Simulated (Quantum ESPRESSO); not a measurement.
TbC2:

```
Tb C
1.0
    -1.83900    1.83900    3.10300
     1.83900   -1.83900    3.10300
     1.83900    1.83900   -3.10300
Tb C
1 2
Direct
  0.00000 0.00000 0.00000
  0.60400 0.60400 0.00000
  0.39600 0.39600 0.00000
```

* Program: Quantum ESPRESSO 7.5
* Task: single point
* Functional: PBE
* Potentials or basis: SSSP 1.3 efficiency PBE
* Cutoff: 748 eV
* Density cutoff: 5987 eV
* k mesh: 10 × 10 × 10
* Occupations: fermi-dirac, width 0.05 eV
* Spin: collinear spin, ferromagnetic start
* Starting moments: [6.0, 0.0, 0.0] μB

On this cell: pressure 1.7 GPa; largest force 0.625 eV/Å; net moment 5.72 μB per cell; site moments Tb +5.77; C -0.01 μB; band gap on the k mesh none (metal or under the smearing width).

The same run follows on a disturbed copy (atoms moved at random, drawn with an rms of 0.05 Å):

```
Tb C
1.0
    -1.83900    1.83900    3.10300
     1.83900   -1.83900    3.10300
     1.83900    1.83900   -3.10300
Tb C
1 2
Direct
  0.98932 0.99728 0.99171
  0.60766 0.60946 0.99869
  0.39535 0.38670 0.00159
```

Question: What changes?

Answer: The energy (extrapolated to zero smearing) moves by +29.5 meV/atom; pressure -3.7 GPa; largest force 2.866 eV/Å; net moment 5.75 μB per cell; site moments Tb +5.79; C -0.02 μB; band gap on the k mesh none (metal or under the smearing width).

Forces in eV/Å, atoms in the order of the input:
```
Tb  -0.033  0.221  0.169
C   -0.061  0.027 -2.865
C    0.094 -0.249  2.696
```

Stress tensor (GPa, compression positive):
```
 -0.07  -0.03  -0.04
 -0.03  -0.14   0.05
 -0.04   0.05 -10.93
```

Caveats: the magnetic or orbital state may not be the lowest; spin-orbit coupling is left out, which moves the levels of the heavy elements; without U or exact exchange the f levels are misplaced, which can close gaps and shift moments and volumes.

Cost: of two timed runs behind this (PBE single point; inputs of 3 atoms), the shorter needed 3.2 min of wall time and the longer 22 min, on 2 MPI ranks of Intel Xeon Platinum 8375C (Ice Lake). Launch command of the longer: `OMP_NUM_THREADS=1 mpirun -n 2 pw.x -nk 2 -in pw.in > pw.out`. The hosts were shared, so the times are rough.
